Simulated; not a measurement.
Runs of the program on Cd2SeS. The structure is trigonal, space group P3m1 (No. 156). Conventional cell: a = 4.298 Å, b = 4.298 Å, c = 7.008 Å, α = 90.00°, β = 90.00°, γ = 120.00°. Cd (site symmetry 3m) has 3 S at 2.60 Å and 1 Se at 2.69 Å as nearest neighbours. Around Cd (site symmetry 3m) lie 1 S at 2.58 Å and 3 Se at 2.66 Å. Around Se (site symmetry 3m) lie 4 Cd at 2.66 to 2.69 Å. S (site symmetry 3m) has 4 Cd at 2.58 to 2.60 Å as nearest neighbours. The cell comes from a database or a generator and needn't be the stable form of this composition.

| level | cutoff (eV) | points for each segment of the path | gap on the mesh (eV) | pressure (GPa) | largest force (eV/Å) |
| --- | --- | --- | --- | --- | --- |
| PBEsol | 420 | 14 | (a) | -2.9 | 0.04 |
| r2SCAN | 500 | 14 | 1.14 | -1.7 | 0.04 |
| PBE0 | 420 | 4 | 2.29 | -1.6 | 0.03 |
| r2SCAN0 | 500 | 4 | (b) | -2.3 | 0.02 |
| LDA | 420 | 14 | 0.40 | -4.8 | 0.03 |

Alike in all rows: task band structure; potentials or basis built-in PAW; no spin polarisation; cell as given; k mesh 4 × 4 × 2; smearing fermi-dirac 0.05 eV; the mesh is coarse, so values aren't converged.

Estimate the missing entries.

(a) 0.55; (b) 2.56.

Caveats: all runs use coarse meshes; the PAW data sets come from PBE, with cores solved anew for the run's functional, which leaves a small shift of forces and pressure; the thresholds are loose for stress (some runs).

A k mesh can miss the band edges, and the runs leave out spin-orbit coupling on Cd, Se.

Wall times with 4 atoms in the input: PBEsol band structure, 9.5 s; LDA band structure, 14 s; r2SCAN band structure, 19 s; PBE0 band structure, 3.6 min; r2SCAN0 band structure, 5.5 min. They ran on 2 threads of Intel Xeon Platinum 8259CL (Skylake/Cascade Lake). Each time covers all that its run computed. The hosts were shared, so the times are rough. The program was a development build.
